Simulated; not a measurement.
# Sc3In (P1) in the unnamed code: convergence with wavefunction cutoff

Aim: find how far wavefunction cutoff must go before the results for Sc3In settle, at PBEsol. This setting moves, with any that are tied to it; all else stays.

Program: the unnamed code. These are calculated values, not measurements. Logs are shortened: lines on timing, memory, paths and dates and some standing lists are left out, and cuts for length are marked.

### Step 1. The cell of the first run

The typed cell holds 4 atoms: a = 4.530 Å, b = 4.530 Å, c = 4.530 Å, α = 90.00°, β = 90.00°, γ = 90.00°.

The cell comes from a database or a generator and needn't be the stable form of this composition.

The cell isn't the ideal one: atoms moved at random, drawn with an rms of 0.05 Å.

### Step 2. With wavefunction cutoff 400 eV

Contents of input.yaml:

```yaml
crystal:
  lattice:
    - [4.5304088233, 0.0, 0.0]
    - [0.0, 4.5304088233, 0.0]
    - [0.0, 0.0, 4.5304088233]
  atoms:
    - { symbol: In, position: [-0.002685, 0.001431, -0.005521] }
    - { symbol: Sc, position: [0.00758, 0.492242, 0.498596] }
    - { symbol: Sc, position: [0.494974, 0.004703, 0.503966] }
    - { symbol: Sc, position: [0.499979, 0.498805, 0.006412] }
hamiltonian:
  xc: pbesol
  pseudopotentials: { kind: paw, source: jth, xc_functional: pbe }
kpoints:
  mp_grid: { grid: [4, 4, 4] }
scf:
  occupations: { method: cold, width: 0.1 }
output:
  forces: true
  stress: true
  eigenvalues: true
basis:
  ecutwfc: "400 eV"
```

Potentials or basis: JTH PAW.

Run with:

```sh
$ dft run input.yaml --threads 2 --pin off --max-ram 5632MiB --backend cpu --events-out ev --progress --plain --runs-dir out
```

Run time: 3.4 s. Hardware: 2 threads of Arm Neoverse V2, shared host; peak memory 0.36 GiB.

Results:

| Quantity | Value |
| --- | --- |
| Free energy | -11850.8008 eV |
| Pressure | -2.9 GPa |
| Largest force | 0.349 eV/Å |
| Band gap on the k mesh | none (metal or under the smearing width) |

### Step 3. With wavefunction cutoff 500 eV

Edit input.yaml of step 2 so:

```diff
@@ -22,2 +22,2 @@
 basis:
-  ecutwfc: "400 eV"
+  ecutwfc: "500 eV"
```

Potentials or basis: JTH PAW.

Run with:

```sh
$ dft run input.yaml --threads 2 --pin off --max-ram 5632MiB --backend cpu --events-out ev --progress --plain --runs-dir out
```

Wall time 4.5 s (2 threads of Arm Neoverse V2, shared host); peak memory 0.35 GiB.

What came out:

* Free energy: -11850.8829 eV
* Pressure: -2.9 GPa
* Largest force: 0.347 eV/Å
* Band gap on the k mesh: none (metal or under the smearing width)

### Step 4. With wavefunction cutoff 600 eV

Edit input.yaml of step 3 so:

```diff
@@ -22,2 +22,2 @@
 basis:
-  ecutwfc: "500 eV"
+  ecutwfc: "600 eV"
```

Run with:

```sh
$ dft run input.yaml --threads 2 --pin off --max-ram 5632MiB --backend cpu --events-out ev --progress --plain --runs-dir out
```

Run time: 5.7 s. Hardware: 2 threads of Arm Neoverse V2, shared host; peak memory 0.39 GiB.

Results:

```
Free energy            : -11850.9238 eV
Pressure               : -2.9 GPa
Largest force          : 0.347 eV/Å
Band gap on the k mesh : none (metal or under the smearing width)
```

### Step 5. With wavefunction cutoff 700 eV

Edit input.yaml of step 4 so:

```diff
@@ -22,2 +22,2 @@
 basis:
-  ecutwfc: "600 eV"
+  ecutwfc: "700 eV"
```

Run with:

```sh
$ dft run input.yaml --threads 2 --pin off --max-ram 5632MiB --backend cpu --events-out ev --progress --plain --runs-dir out
```

Wall time 6.6 s (2 threads of Arm Neoverse V2, shared host); peak memory 0.42 GiB.

Results:

* Free energy: -11850.9369 eV
* Pressure: -2.9 GPa
* Largest force: 0.347 eV/Å
* Band gap on the k mesh: none (metal or under the smearing width)

### Step 6. With wavefunction cutoff 850 eV

Edit input.yaml of step 5 so:

```diff
@@ -22,2 +22,2 @@
 basis:
-  ecutwfc: "700 eV"
+  ecutwfc: "850 eV"
```

Potentials or basis: JTH PAW.

Run with:

```sh
$ dft run input.yaml --threads 2 --pin off --max-ram 5632MiB --backend cpu --events-out ev --progress --plain --runs-dir out
```

It took 7.9 s on 2 threads of Arm Neoverse V2, shared host; peak memory 0.5 GiB.

The run converged. Its results:

```
Free energy            : -11850.9824 eV
Pressure               : -2.9 GPa
Largest force          : 0.347 eV/Å
Band gap on the k mesh : none (metal or under the smearing width)
```

### Step 7. With wavefunction cutoff 1000 eV

Edit input.yaml of step 6 so:

```diff
@@ -22,2 +22,2 @@
 basis:
-  ecutwfc: "850 eV"
+  ecutwfc: "1000 eV"
```

Run with:

```sh
$ dft run input.yaml --threads 2 --pin off --max-ram 5632MiB --backend cpu --events-out ev --progress --plain --runs-dir out
```

Wall time 9.2 s (2 threads of Arm Neoverse V2, shared host); peak memory 0.56 GiB.

It converged, with:

```
Free energy            : -11850.9934 eV
Pressure               : -2.9 GPa
Largest force          : 0.347 eV/Å
Band gap on the k mesh : none (metal or under the smearing width)
```

### Step 8. With wavefunction cutoff 1200 eV

Edit input.yaml of step 7 so:

```diff
@@ -22,2 +22,2 @@
 basis:
-  ecutwfc: "1000 eV"
+  ecutwfc: "1200 eV"
```

Run with:

```sh
$ dft run input.yaml --threads 2 --pin off --max-ram 5632MiB --backend cpu --events-out ev --progress --plain --runs-dir out
```

Wall time 14 s (2 threads of Arm Neoverse V2, shared host); peak memory 0.68 GiB.

Results (log left out):

```
Free energy            : -11851.0101 eV
Pressure               : -2.9 GPa
Largest force          : 0.347 eV/Å
Band gap on the k mesh : none (metal or under the smearing width)
```

### Step 9. With wavefunction cutoff 1400 eV

Edit input.yaml of step 8 so:

```diff
@@ -22,2 +22,2 @@
 basis:
-  ecutwfc: "1200 eV"
+  ecutwfc: "1400 eV"
```

Potentials or basis: JTH PAW.

Run with:

```sh
$ dft run input.yaml --threads 2 --pin off --max-ram 5632MiB --backend cpu --events-out ev --progress --plain --runs-dir out
```

Run time: 17 s. Hardware: 2 threads of Arm Neoverse V2, shared host; peak memory 0.81 GiB.

The run converged. Its results:

| Item | Value |
| --- | --- |
| Free energy | -11851.0178 eV |
| Pressure | -2.9 GPa |
| Largest force | 0.347 eV/Å |
| Band gap on the k mesh | none (metal or under the smearing width) |

### Step 10. With wavefunction cutoff 1700 eV

Edit input.yaml of step 9 so:

```diff
@@ -22,2 +22,2 @@
 basis:
-  ecutwfc: "1400 eV"
+  ecutwfc: "1700 eV"
```

Potentials or basis: JTH PAW.

Run with:

```sh
$ dft run input.yaml --threads 2 --pin off --max-ram 5632MiB --backend cpu --events-out ev --progress --plain --runs-dir out
```

Output:

```text
Warning: basis.ecutwfc = 1700 eV is below the records' recommended 9000 eV, and the density's cutoff is lower with it unless basis.ecutrho_ratio is high enough to keep the records' density cutoff: compare with a run at a higher cutoff
Warning: the checks of this In dataset prove no rule for summing its radial tables, as where they were carried onto another mesh than they were made on, and Gregory's rule is taken, under which a leading mesh point left out moves its sums only by what lay on the interval it spanned. That does not make them correct, and they differ from Quantum ESPRESSO's on this file; a re-export a fraction of a mesh step off can move them. hamiltonian.pseudopotentials.radial_quadrature: simpson_from_first_knot sums it by `pw.x`'s rule; on a PAW file no value gives `pw.x`'s numbers. What more to know: hamiltonian.pseudopotentials.radial_quadrature, in the input reference
Warning: the checks of this Sc dataset prove no rule for summing its radial tables, as where they were carried onto another mesh than they were made on, and Gregory's rule is taken, under which a leading mesh point left out moves its sums only by what lay on the interval it spanned. That does not make them correct, and they differ from Quantum ESPRESSO's on this file; a re-export a fraction of a mesh step off can move them. hamiltonian.pseudopotentials.radial_quadrature: simpson_from_first_knot sums it by `pw.x`'s rule; on a PAW file no value gives `pw.x`'s numbers. What more to know: hamiltonian.pseudopotentials.radial_quadrature, in the input reference
Warning: RAYON_NUM_THREADS=2 ignored (pool sized by the plan → 2); use --threads N
Engine: dft, aarch64-unknown-linux-gnu
Pseudopotentials: kind: paw
Pseudopotential: In, paw, valence charge 13, recommended cutoff 9000 eV (normal), In.paw
Pseudopotential: Sc, paw, valence charge 11, recommended cutoff 1350 eV (normal), Sc.paw
Functional definition: PBEsol
  exchange = pbesol_x
  correlation = pbesol_c
Crystal: 4 atoms, lattice volume = 92.985 Å³
Basis set: ecut = 1700 eV, 14771 PW (Γ), exchange–correlation on 128×128×128 points (8 copies of the dense FFT grid, shifted against one another)
Bands: 28, of which v1, the nominal top of the filled ones, is band 23 counted from 1 (22 counted from 0)
Symmetry: 1 space group operations
Space group: P1 (ITA 1), of the structure as read, at distance tolerance 4.5e-5 Å
k-points: 36 of 64 (time reversal used)
Non-local potential: In, projectors of the file, l = 0: 2, l = 1: 2, l = 2: 2
Non-local potential: Sc, projectors of the file, l = 0: 2, l = 1: 2, l = 2: 2
PAW form: soft (Blöchl's): semilocal exchange-correlation on the pseudo side does not see the compensation charge
PAW frozen core: In, regenerated for the run's functional, and the local potential with it (the file was generated under x = pbe(κ = 0.804, μ = 0.2195149727645171), c = pbe(β = 0.06672455060314922))
PAW frozen core: Sc, regenerated for the run's functional, and the local potential with it (the file was generated under x = pbe(κ = 0.804, μ = 0.2195149727645171), c = pbe(β = 0.06672455060314922))
PAW one-centre angular grid: In, 590 points (default); XC on 96 Gauss nodes
PAW one-centre angular grid: Sc, 590 points (default); XC on 64 Gauss nodes
Initial density: superposition of atomic densities (chi_scale 0.1, normalization cell, long waves kept (reshape's long-wave potential 0.00 eV rms))
Initial wavefunctions: pseudopotential atomic-orbital guess
Functional: x = pbesol(κ = 0.804, μ = 0.12345679012345678), c = pbesol(β = 0.046)
SCF iter   1: F=—  HF=-11851.840230 eV  |F-HF|=—  |Δ(HF+E_count)|=         —  Δρ=4.35e-2  dr2=2.49e0  ethr=3.10e-3  ⟨swp⟩=4.3  Hψ=4424  notcnv=0
preconditioner: auto → Resta (q_TF=auto, 2.426 Å⁻¹)  ε∞=7.4  [insulator: Δε(μ)=0.109 eV  Ē_g=7.138 eV  σ=0.100 eV  W_gap=0.71  n_scr=26 (ndim 8)  ℏωp=18.1 eV  f_vac=0.000  D(μ)=8.00/eV (n_scr^D=92)  ε∞_Penn≈7.4]
SCF iter   2: F=—  HF=-11851.183927 eV  |F-HF|=—  |Δ(HF+E_count)|=   6.56e-1  S|Δr|=    0.00e0  Δρ=1.60e-2  dr2=4.65e-1  ethr=3.10e-3  ⟨swp⟩=2.0  Hψ=1869  notcnv=0  defer=3
preconditioner: auto → Kerker (q_TF=auto, 2.426 Å⁻¹)  [metal: Δε(μ)=0.054 eV  Ē_g=7.849 eV  σ=0.100 eV  W_gap=0.38  n_scr=26 (ndim 8)  ℏωp=18.1 eV  f_vac=0.000  D(μ)=6.15/eV (n_scr^D=80)]
SCF iter   3: F=—  HF=-11851.060659 eV  |F-HF|=—  |Δ(HF+E_count)|=   1.23e-1  S|Δr|=    0.00e0  Δρ=8.47e-3  dr2=4.73e-2  ethr=1.01e-3  ⟨swp⟩=2.6  Hψ=1598  notcnv=0  defer=3
SCF iter   4: F=—  HF=-11851.053239 eV  |F-HF|=—  |Δ(HF+E_count)|=   7.42e-3  S|Δr|=    0.00e0  Δρ=8.71e-4  dr2=1.10e-3  ethr=1.03e-4  ⟨swp⟩=2.0  Hψ=1564  notcnv=0
SCF iter   5: F=—  HF=-11851.053327 eV  |F-HF|=—  |Δ(HF+E_count)|=   8.81e-5  S|Δr|=    0.00e0  Δρ=4.86e-4  dr2=1.23e-4  ethr=2.40e-6  ⟨swp⟩=2.0  Hψ=1212  notcnv=0
SCF iter   6: F=—  HF=-11851.053318 eV  |F-HF|=—  |Δ(HF+E_count)|=   9.37e-6  S|Δr|=    0.00e0  Δρ=5.02e-5  dr2=3.00e-6  ethr=2.68e-7  ⟨swp⟩=2.0  Hψ=1335  notcnv=0
SCF iter   7: F=—  HF=-11851.053475 eV  |F-HF|=—  |Δ(HF+E_count)|=   1.57e-4  S|Δr|=    0.00e0  Δρ=2.55e-5  dr2=4.69e-7  ethr=6.53e-9  ⟨swp⟩=2.9  Hψ=1853  notcnv=0
SCF iter   8: F=-11851.053475 eV  HF=-11851.053475 eV  |F-HF|=4.01e-9  |Δ(HF+E_count)|=   1.36e-7  S|Δr|=    0.00e0  Δρ=2.33e-6  dr2=7.94e-9  ethr=2.17e-10  ⟨swp⟩=6.1  Hψ=3939  notcnv=0
SCF 1 converged in 8 iterations: F = -11851.053475 eV  dr2 = 7.94e-9
SCF converged after 8 iterations
Stability not checked: this state was not tested for a lower state beside it, because cold or Methfessel-Paxton smearing, or corrected tetrahedra, fill the levels in a way that the test cannot read (fill_not_monotonic; see scf.lower_state_search)
Free energy (F): -11851.053475 eV
Harris-Foulkes:  -11851.053475 eV  (|F-HF|=4.01e-9)
Internal energy: -11851.045531 eV  (E = F + TS)
E sigma→0 (E₀):  -11851.050827 eV
Entropy (-TS):   -0.007944 eV (-1.986 meV/atom)
Fermi energy:    10.161823 eV
Step filling:    the computed levels leave a gap of 0.0017 eV = 0.0 smearing widths at the electron count; against every level under it full and every level over it empty, smearing changes F+E_penalty+E_count by -11.040 meV and its σ→0 estimate by -8.393 meV
--- Per-component energies (eV) ---
  E_band       = -499.717637
  E_kinetic    = 916.653634
  E_local      = -4364.218636  (includes V_loc(G=0)·N_el)
  E_nonlocal   = 1623.449854
  E_hartree    = 1390.299722
  E_xc         = -464.204389
  E_vxc        = -453.346292  (∫ρ·V_xc dr)
  E_paw        = -7089.251611  (= ΣΔE_a)
  E_vpaw       = -1002.853682  (= ΣTr[D̂ρ^β])
  E_aug_tail   = -0.000141  (compensation charges beyond the density's cutoff)
  E_ewald      = -3864.396138
  E_core_change = 0.622175  (= ΣΔE_core)
  E_smearing   = -0.007944  (= −TS)
  E_closure    = 0.000000  (closes the sum)
  Σ components = -11851.053475   (vs F -11851.053475, Δ=0.00e0)
--- Forces (eV/Å), atoms counted from 1 ---
  atom   1  In     0.04638807    -0.06554132     0.14331751
  atom   2  Sc    -0.26531582     0.21279763     0.06967491
  atom   3  Sc     0.16485976    -0.21485870    -0.04917262
  atom   4  Sc     0.05405918     0.06758638    -0.16381552
  max |Σ_I F_I| component: 1.60e-5 eV/Å
--- Stress (GPa, compression-positive) ---
       -2.852453      -0.024815      -0.015249
       -0.024815      -2.868245      -0.019077
       -0.015249      -0.019077      -2.872376
  P = ⅓ Tr σ = -2.8644 GPa (-28.644 kbar)
--- Band table (eV; the first three rows and the last of 36) ---
  k-point 0: bands = ["-39.2673", "-39.1904", "-39.1893", "-18.1252", "-18.1227", "-18.1217", "-17.9270", "-17.9253", "-17.9231", "-17.8009", "-17.7985", "-17.7975", "-3.6872", "-3.6871", "-3.6832", "-3.6831", "-3.6828", "2.8850", "7.6878", "9.4054", "9.4114", "9.8647", "9.8673", "9.8713", "10.5977", "10.6030", "10.6090", "12.4154"]
  k-point 1: bands = ["-39.2574", "-39.2001", "-39.1892", "-18.0998", "-18.0966", "-18.0803", "-17.9376", "-17.9357", "-17.9249", "-17.8497", "-17.8173", "-17.8141", "-3.6820", "-3.6817", "-3.6790", "-3.6789", "-3.6703", "3.3450", "7.3243", "8.5710", "9.5481", "9.5531", "9.8459", "10.0115", "10.7325", "10.7342", "11.0853", "12.1540"]
  k-point 2: bands = ["-39.2416", "-39.2159", "-39.1891", "-18.0658", "-18.0610", "-17.9944", "-17.9577", "-17.9516", "-17.9476", "-17.9276", "-17.8344", "-17.8305", "-3.6809", "-3.6762", "-3.6748", "-3.6747", "-3.6535", "4.1352", "6.0300", "8.8841", "9.2972", "9.3022", "10.1904", "10.5188", "10.9660", "10.9696", "11.5139", "11.8547"]
  k-point 35: bands = ["-39.2158", "-39.2153", "-39.2142", "-18.2266", "-18.1034", "-18.1005", "-18.0995", "-17.8176", "-17.8169", "-17.8162", "-17.8042", "-17.8024", "-3.6966", "-3.6966", "-3.6962", "-3.6383", "-3.6382", "4.9258", "8.7705", "8.7770", "8.7982", "8.8558", "8.8791", "8.8850", "10.3288", "11.3935", "11.4036", "11.4044"]
```

Wall time 21 s (2 threads of Arm Neoverse V2, shared host); peak memory 0.99 GiB.

What came out:

| Property | Result |
| --- | --- |
| Free energy | -11851.0535 eV |
| Pressure | -2.9 GPa |
| Largest force | 0.347 eV/Å |
| Band gap on the k mesh | none (metal or under the smearing width) |

### Step 11. Result

| wavefunction cutoff | energy less the tightest run, at zero smearing (meV/atom) | SCF cycles | CPU time (s) | peak memory (GiB) |
| --- | --- | --- | --- | --- |
| 400 eV | 63.17 | 8 | 6.6 | 0.36 |
| 500 eV | 42.63 | 8 | 8.8 | 0.35 |
| 600 eV | 32.43 | 8 | 11 | 0.39 |
| 700 eV | 29.15 | 8 | 13 | 0.42 |
| 850 eV | 17.77 | 8 | 16 | 0.5 |
| 1000 eV | 15.02 | 8 | 18 | 0.56 |
| 1200 eV | 10.83 | 8 | 27 | 0.68 |
| 1400 eV | 8.91 | 8 | 33 | 0.81 |
| 1700 eV | 0.00 | 8 | 41 | 0.99 |

Not settled before the last step: the energy (to 1 meV/atom). The tightest run that finished is the yardstick and may itself not be fully converged.

Caveats: the cutoff lies under the one recommended for these potentials.
